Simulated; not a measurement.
Crystal: BaO2.

```
Ba O
1.0
    -1.90080    1.90080    3.38930
     1.90080   -1.90080    3.38930
     1.90080    1.90080   -3.38930
Ba O
1 2
Direct
  0.00000 0.00000 0.00000
  0.60930 0.60930 0.00000
  0.39070 0.39070 0.00000
```

| Property | Result |
| --- | --- |
| Program | unnamed code |
| Task | relaxation of cell and atoms |
| Functional | RPBE |
| Potentials or basis | built-in PAW |
| Cutoff | 420 eV (not typed: the program's choice for these potentials) |
| k mesh | 10 × 10 × 10 |
| Occupations | fermi-dirac, width 0.05 eV |
| Spin | no spin polarisation |

At the start: volume 16.33 Å³/atom.

**Question.** How do energy, volume and symmetry change on relaxing?

**Answer.** It ends after 9 steps and the volume is 17.86 Å³/atom (+9.4 %); space group I4/mmm (No. 139, to 0.05 Å).

Step by step:
| step | energy change (eV) | largest force (eV/Å) | volume (Å³) |
| --- | --- | --- | --- |
| 1 | 0.0000 | 0.2458 | 48.98 |
| 2 | 0.0004 | 0.5033 | 56.41 |
| 3 | -0.0617 | 0.2487 | 53.20 |
| 4 | -0.0658 | 0.1014 | 53.21 |
| 5 | -0.0669 | 0.0017 | 53.15 |
| 6 | -0.0824 | 0.0121 | 53.15 |
| 7 | -0.0820 | 0.0164 | 53.52 |
| 8 | -0.0819 | 0.0079 | 53.59 |
| 9 | -0.0831 | 0.0077 | 53.59 |

Final structure:
```cif
data_structure
_symmetry_space_group_name_H-M 'P 1'
_symmetry_Int_Tables_number 1
_cell_length_a 4.4976
_cell_length_b 4.4976
_cell_length_c 4.4976
_cell_angle_alpha 128.940
_cell_angle_beta 128.940
_cell_angle_gamma 75.106
_cell_volume 53.59
loop_
_atom_site_label
_atom_site_type_symbol
_atom_site_fract_x
_atom_site_fract_y
_atom_site_fract_z
_atom_site_occupancy
Ba1 Ba 0.00000 0.00000 0.00000 1
O1 O 0.60573 0.60573 0.00000 1
O2 O 0.39427 0.39427 0.00000 1
```

Caveat: the plane-wave basis is chosen anew once the cell has moved, so the energies of steps on either side of that aren't comparable; the pressure holds a Pulay correction of +0.4 GPa for the finite cutoff; the PAW data sets come from PBE, with cores solved anew for the run's functional, which leaves a small shift of forces and pressure.

A run of the RPBE cell relaxation behind this (3 atoms in its input) took 34 s of wall time on one thread of Intel Xeon at 2.3 GHz, with a peak memory of 0.43 GiB. The command was `dft run input.yaml --threads 1 --pin off --max-ram 3584MiB --backend cpu --events-out ev --progress --plain --runs-dir out`. The host was shared, and the program was a development build.
